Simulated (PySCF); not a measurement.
AlAs under changes of volume

One of the cells (22.675 Å³/atom); the others are scaled copies at fixed shape and fractional positions:

```
As Al
1.0
     0.00000    2.83040    2.83040
     2.83040    0.00000    2.83040
     2.83040    2.83040    0.00000
As Al
1 1
Direct
  0.75000 0.75000 0.75000
  0.00000 0.00000 0.00000
```

| Quantity | Value |
| --- | --- |
| Program | PySCF 2.14.0 |
| Functional | PBEsol |
| Potentials or basis | DZVP-MOLOPT-SR/GTH-PBE (potentials made for PBE) |
| k mesh | 8 × 8 × 8 |
| Occupations | fermi-dirac, width 0.05 eV |
| Spin | no spin polarisation |

```tsv
volume (Å³/atom)	energy over the lowest point (meV/atom)	gap on the mesh (eV)
21.314	52.36	1.32
21.768	?	?
22.221	16.90	1.41
22.675	6.90	1.45
23.128	1.41	1.49
23.582	0.00	1.53
24.035	2.27	1.56
```

Task: What does the run at 21.768 Å³/atom give?

Result: Energy over the lowest point 31.87 meV/atom; gap on the mesh 1.36 eV.

Worked out: A Birch-Murnaghan fit of order 3 (a polynomial in V^(-2/3)) to the other rows has its minimum at 23.52 Å³/atom with B0 = V·E''(V) = 68 GPa and B' = 4.1. It gives 31.86 meV/atom at 21.768 Å³/atom, against the run's 31.87. A straight line through the other rows of the gap, of slope 2.01 eV per unit of ln V, gives 1.37 eV, against the run's 1.36.

Energies are extrapolated to zero smearing.

Caveats: the potentials were made for another functional, which shifts forces and pressure; the basis of atomic orbitals isn't converged, which shifts pressures, moduli and gaps.

A mesh can miss the band edges. Spin-orbit coupling on As is left out.

Time and hardware: 7 timed runs behind this (inputs of 2 atoms) needed 2.1 to 2.7 min of wall time each (median 2.5 min), on 2 threads of Intel Xeon at 2.5 GHz (Skylake/Cascade Lake). The hosts were shared with other jobs.
